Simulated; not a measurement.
Runs of the program on EuSi2Pd2. Symmetry: I4/mmm, No. 139, tetragonal system. The conventional cell has a = 4.237 Å, b = 4.237 Å, c = 9.953 Å, α = 90.00°, β = 90.00°, γ = 90.00°. Eu (site symmetry 4/mmm) is surrounded by 8 Si at 3.23 Å and 8 Pd at 3.27 Å. Pd (site symmetry -4m2) has 4 Si at 2.47 Å as nearest neighbours. Si (site symmetry 4mm) has 1 Si at 2.42 Å and 4 Pd at 2.47 Å as nearest neighbours. The cell is a database's computed one.

```tsv
level	gap on the mesh (eV)	pressure (GPa)	moment (μB)	relaxed volume (Å³/atom)
r2SCAN+D4	none	0.0	(a)	17.60
r2SCAN	none	0.0	6.92	(b)
r2SCAN+D3(BJ)	none	0.0	6.90	17.46
r2SCAN+D3(BJ)-ATM	none	0.0	6.90	17.58
```

Alike in all rows: task relaxation of cell and atoms; potentials or basis built-in PAW; spin collinear, ferromagnetic start; cell relaxed; k mesh 9 × 9 × 9; cutoff (eV) 500; smearing fermi-dirac 0.05 eV.

Problem. Fill in the values left out.

Solution. (a) 6.91; (b) 17.79.

Caveats: the magnetic or orbital state may not be the lowest; the plane-wave basis is chosen anew once the cell has moved, so the energies of steps on either side of that aren't comparable; spin-orbit coupling is left out, which moves the levels of the heavy elements; without U or exact exchange the f levels are misplaced, which can close gaps and shift moments and volumes; the PAW data sets come from PBE, with cores solved anew for the run's functional, which leaves a small shift of forces and pressure; pairwise dispersion overbinds metals, which lowers pressure and volume (some runs); the dispersion damping was fitted for another functional or another form of the correction (some runs).

A k mesh can miss the band edges, and the runs leave out spin-orbit coupling on Eu, Pd.

A gap of «none» marks a metal or a gap under the smearing width.

Run times: 4 timed runs behind this (inputs of 5 atoms) took 3.9 to 4 min of wall time each, on 2 threads of Arm Neoverse V2. Among them: r2SCAN cell relaxation, 4 min; r2SCAN+D3(BJ) cell relaxation, 4 min; r2SCAN+D4 cell relaxation, 4 min. Launch command: `dft run input.yaml --threads 2 --pin off --max-ram 5632MiB --backend cpu --events-out ev --progress --plain --runs-dir out`. The times give a sense of scale, and aren't a controlled comparison. The hosts were shared, and the program was a development build.
